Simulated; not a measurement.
Input file:

```yaml
crystal:
  lattice:
    - [3.8467837574, 0.0, 0.0]
    - [0.0, 3.8467837574, 0.0]
    - [0.0, 0.0, 3.8467837574]
  atoms:
    - { symbol: In, position: [0.0, 0.0, 0.0] }
    - { symbol: Pt, position: [0.5, 0.5, 0.0] }
    - { symbol: Pt, position: [0.0, 0.5, 0.5] }
    - { symbol: Pt, position: [0.5, 0.0, 0.5] }
basis:
  ecutwfc: 500
kpoints:
  mp_grid: { grid: [10, 10, 10] }
hamiltonian:
  xc: r2scan
scf:
  occupations: { method: gaussian, width: 0.1 }
output:
  forces: true
  stress: true
  eigenvalues: true
```

Run as
```bash
dft run input.yaml --threads 1 --pin off --max-ram 2560MiB --backend cpu --events-out ev --progress --plain --runs-dir out
```

Method: DFT r2SCAN, scalar-relativistic, plane waves, PAW.

Abridged output:

```
Pseudopotentials: kind: paw
Pseudopotential: In, paw, valence charge 13, recommended cutoff 500 eV (meta_gga)
Pseudopotential: Pt, paw, valence charge 18, recommended cutoff 500 eV (meta_gga)
Functional definition: r2SCAN
Crystal: 4 atoms, lattice volume = 56.924 Å³
Basis set: ecut = 500 eV, 1419 PW (Γ), exchange–correlation on 120×120×120 points (64 copies of the dense FFT grid, shifted against one another)
Bands: 41, of which v1, the nominal top of the filled ones, is band 34 counted from 1 (33 counted from 0)
Symmetry: 48 space group operations
Space group: Pm-3m (ITA 221), of the structure as read, at distance tolerance 3.8e-5 Å
k-points: 56 of 1000
Initial density: superposition of atomic densities (neutral atoms: chi_scale 0, normalization atom), corrected by the library's trained network
Initial wavefunctions: pseudopotential atomic-orbital guess
Functional: x = r2scan, c = r2scan; τ floored in thin density (d = 2e-4 eV/Å³)
SCF iter   1: F=—  HF=-43223.048383 eV  |F-HF|=—  |Δ(HF+E_count)|=         —  Δρ=1.20e-2  dr2=6.41e-2  dr2_τ=7.50e-2  ethr=1.77e-3  ⟨swp⟩=6.4  Hψ=8885  notcnv=0  defer=11
SCF iter   2: F=—  HF=-43223.092719 eV  |F-HF|=—  |Δ(HF+E_count)|=   4.43e-2  Δρ=6.18e-3  dr2=1.66e-2  dr2_τ=1.37e-3  ethr=9.56e-5  ⟨swp⟩=2.0  Hψ=3890  notcnv=0  defer=114
SCF iter   3: F=—  HF=-43223.092448 eV  |F-HF|=—  |Δ(HF+E_count)|=   2.71e-4  Δρ=1.26e-3  dr2=6.41e-4  dr2_τ=7.20e-5  ethr=2.47e-5  ⟨swp⟩=2.0  Hψ=3357  notcnv=0  defer=114
SCF iter   4: F=—  HF=-43223.092673 eV  |F-HF|=—  |Δ(HF+E_count)|=   2.25e-4  Δρ=3.73e-4  dr2=1.07e-4  dr2_τ=2.52e-6  ethr=9.56e-7  ⟨swp⟩=2.6  Hψ=3471  notcnv=0  defer=114
SCF iter   5: F=—  HF=-43223.092690 eV  |F-HF|=—  |Δ(HF+E_count)|=   1.67e-5  Δρ=1.19e-4  dr2=8.57e-6  dr2_τ=3.11e-7  ethr=1.60e-7  ⟨swp⟩=2.2  Hψ=3246  notcnv=0  defer=114
SCF iter   6: F=—  HF=-43223.092695 eV  |F-HF|=—  |Δ(HF+E_count)|=   5.41e-6  Δρ=2.57e-5  dr2=3.40e-7  dr2_τ=1.96e-8  ethr=1.28e-8  ⟨swp⟩=2.0  Hψ=3276  notcnv=0  defer=114
SCF iter   7: F=-43223.092696 eV  HF=-43223.092696 eV  |F-HF|=1.47e-8  |Δ(HF+E_count)|=   1.37e-7  Δρ=7.28e-6  dr2=1.91e-8  dr2_τ=1.41e-9  ethr=1.49e-10  ⟨swp⟩=9.5  Hψ=10584  notcnv=0
SCF 1 converged in 7 iterations: F = -43223.092696 eV  dr2 = 1.91e-8
SCF converged after 7 iterations
Free energy (F): -43223.092696 eV
Harris-Foulkes:  -43223.092696 eV  (|F-HF|=1.47e-8)
Internal energy: -43223.081763 eV  (E = F + TS)
E sigma→0 (E₀):  -43223.087229 eV
Entropy (-TS):   -0.010933 eV (-2.733 meV/atom)
Fermi energy:    23.935322 eV
--- Per-component energies (eV) ---
  E_band       = -269.544619
  E_kinetic    = 2180.636204
  E_local      = -5009.149002  (includes V_loc(G=0)·N_el)
  E_nonlocal   = 975.740629
  E_hartree    = 1927.912159
  E_xc         = -960.470791
  E_vxc        = -1132.889831  (∫ρ·V_xc dr)
  E_paw        = -32628.592452  (= ΣΔE_a)
  E_vpaw       = -1212.561957  (= ΣTr[D̂ρ^β])
  E_aug_tail   = 0.000454  (compensation charges beyond the density's cutoff)
  E_vtau       = 72.856564  (kinetic-family band-sum trace: ∫τ·v_τ [+ j·A + Jᵃ·Aᵃ] dr)
  E_ewald      = -9709.430026
  E_core_change = 0.271063  (= ΣΔE_core)
  E_smearing   = -0.010933  (= −TS)
--- Forces (eV/Å), atoms counted from 1 ---
  atom   1  In     0.00000000     0.00000000     0.00000000
  atom   2  Pt     0.00000000     0.00000000     0.00000000
  atom   3  Pt     0.00000000     0.00000000     0.00000000
  atom   4  Pt     0.00000000     0.00000000     0.00000000
--- Stress (GPa, compression-positive) ---
       39.332168       0.000000       0.000000
        0.000000      39.332168       0.000000
        0.000000       0.000000      39.332168
  P = ⅓ Tr σ = 39.3322 GPa (393.322 kbar)
--- Band table (eV; the first three rows and the last of 56) ---
  k-point 0: bands = ["-76.6947", "-76.6436", "-76.6436", "-30.5715", "-30.5715", "-30.5715", "-30.3098", "-30.3098", "-30.3098", "-30.1384", "-30.1384", "-30.1384", "8.4876", "8.4876", "8.5819", "8.5819", "8.5819", "11.8061", "15.7951", "17.5643", "17.5643", "17.5643", "17.8618", "17.8618", "21.3961", "21.3961", "21.3961", "22.8196", "22.8196", "23.9286", "24.0854", "24.0854", "24.0854", "24.6117", "24.6117", "24.6117", "31.3248", "32.4673", "32.4673", "34.0879", "34.0879"]
  k-point 1: bands = ["-76.6936", "-76.6447", "-76.6436", "-30.5655", "-30.5655", "-30.5617", "-30.3115", "-30.3115", "-30.3103", "-30.1496", "-30.1429", "-30.1429", "8.4995", "8.5091", "8.5850", "8.5936", "8.5936", "11.9467", "15.8897", "17.5827", "17.6191", "17.6191", "17.7843", "17.9642", "21.1663", "21.1663", "21.3397", "22.6057", "22.8083", "23.5597", "23.5597", "23.5993", "23.7885", "24.6122", "25.3506", "25.3506", "31.2048", "32.4054", "32.6966", "34.1935", "34.1935"]
  k-point 2: bands = ["-76.6904", "-76.6479", "-76.6436", "-30.5488", "-30.5488", "-30.5333", "-30.3170", "-30.3170", "-30.3117", "-30.1821", "-30.1548", "-30.1548", "8.5307", "8.5658", "8.5933", "8.6247", "8.6247", "12.3624", "16.1502", "17.5304", "17.6329", "17.7711", "17.7711", "18.2649", "20.6872", "20.6872", "21.1915", "21.9029", "22.7261", "22.7509", "22.8792", "22.8792", "23.4097", "24.6133", "26.5392", "26.5392", "30.3928", "32.2366", "34.0397", "34.0397", "34.0760"]
  k-point 55: bands = ["-76.6605", "-76.6605", "-76.6605", "-30.7025", "-30.5331", "-30.5331", "-30.5331", "-30.1602", "-30.1602", "-30.1602", "-30.1550", "-30.1550", "8.4986", "8.4986", "8.4986", "8.8084", "8.8084", "14.6576", "16.9488", "16.9488", "16.9488", "19.4570", "19.4570", "19.4570", "21.2895", "21.2895", "21.2895", "21.4533", "21.4533", "21.4533", "22.0031", "22.0031", "23.3523", "24.0362", "24.0362", "24.0362", "28.2756", "29.2160", "29.2160", "29.2160", "38.0765"]
```

The calculation finished and met its thresholds.

It took 16 s on 1 thread of Arm Neoverse V1, on a shared host, peak memory 0.5 GiB.

Spin–orbit coupling is left out, which can shift energies with elements as heavy as these.